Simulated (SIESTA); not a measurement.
The system is ZrO2.

```
Zr O
1.0
     5.26000    0.00000    0.00000
     0.00000    5.06800    0.00000
     0.00000    0.00000    5.07700
Zr O
4 8
Direct
  0.53000 0.73300 0.25000
  0.47000 0.26700 0.75000
  0.03000 0.26700 0.25000
  0.97000 0.73300 0.75000
  0.72900 0.46300 0.50000
  0.27100 0.53700 0.00000
  0.22900 0.53700 0.50000
  0.77100 0.46300 0.00000
  0.86100 0.93200 0.39400
  0.13900 0.06800 0.89400
  0.36100 0.06800 0.39400
  0.63900 0.93200 0.89400
```

Measurements of this composition are mostly on another form, of space group No. 14.

Program: SIESTA 5.4.2. Alike in all runs: task band structure; level PBE; no spin polarisation; cell as given; k mesh 4 × 4 × 4; smearing fermi-dirac 0.05 eV; grid cutoff 800 Ry; energy shift 0.003 Ry.

**Question.** Order these runs on this cell by their pressure, lowest first.
A. potentials or basis PseudoDojo 0.4 standard (PBE files), DZDP (energy shift 0.003 Ry; two zetas on semicore shells)
B. potentials or basis PseudoDojo 0.4 standard (PBE files), SZ (energy shift 0.003 Ry)
C. potentials or basis PseudoDojo 0.4 standard (PBE files), SZP (energy shift 0.003 Ry)

**Answer.** B (7.7 GPa), A (11.1 GPa), C (14.1 GPa).

Caveats: the basis of atomic orbitals isn't converged, which shifts pressures, moduli and gaps; the basis has no polarisation orbitals (some runs).

Timing: 3 timed runs behind this (PBE band structure; inputs of 12 atoms) took 67 s to 5.8 min of wall time each, on one thread of Intel Xeon Platinum 8488C (Sapphire Rapids). Launch command: `siesta < ZrO2.fdf > ZrO2.out 2>&1`. The hosts were shared with other jobs, which can slow a run.
